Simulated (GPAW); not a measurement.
SnAu5:

```
Au Sn
1.0
     2.54600    1.46993    4.77767
    -2.54600    1.46993    4.77767
     0.00000   -2.93987    4.77767
Au Sn
5 1
Direct
  0.17365 0.82635 0.50000
  0.82635 0.50000 0.17365
  0.50000 0.17365 0.82635
  0.33070 0.33070 0.33070
  0.66930 0.66930 0.66930
  0.00000 0.00000 0.00000
```

Base run:

| Property | Result |
| --- | --- |
| Program | GPAW 26.7.0 |
| Functional | PBEsol |
| Potentials or basis | PAW data sets generated in the run's folder for this functional |
| Cutoff | 600 eV |
| Basis | pw |
| k mesh | 6 × 6 × 6 |
| Occupations | fermi-dirac, width 0.05 eV |
| Spin | no spin polarisation |

Its results: pressure 1.8 GPa; largest force 0.091 eV/Å.

Problem. The run is repeated on the same cell with these changes: k mesh from 6 × 6 × 6 to 4 × 4 × 4. What comes out?

Solution. Pressure 1.1 GPa; largest force 0.138 eV/Å.

Caveats: some runs use coarse meshes; with these Cu and Au data sets, volumes or pressures lay over 1.5 % or 2 GPa off other programs in two to four cells of ten.

Wall-clock times with 6 atoms in the input: PBEsol single point, 2.6 min; PBEsol band structure, 5 min. They ran on one thread of Arm Neoverse V2. This isn't a like-for-like benchmark. The hosts were shared with other jobs, which can slow a run.
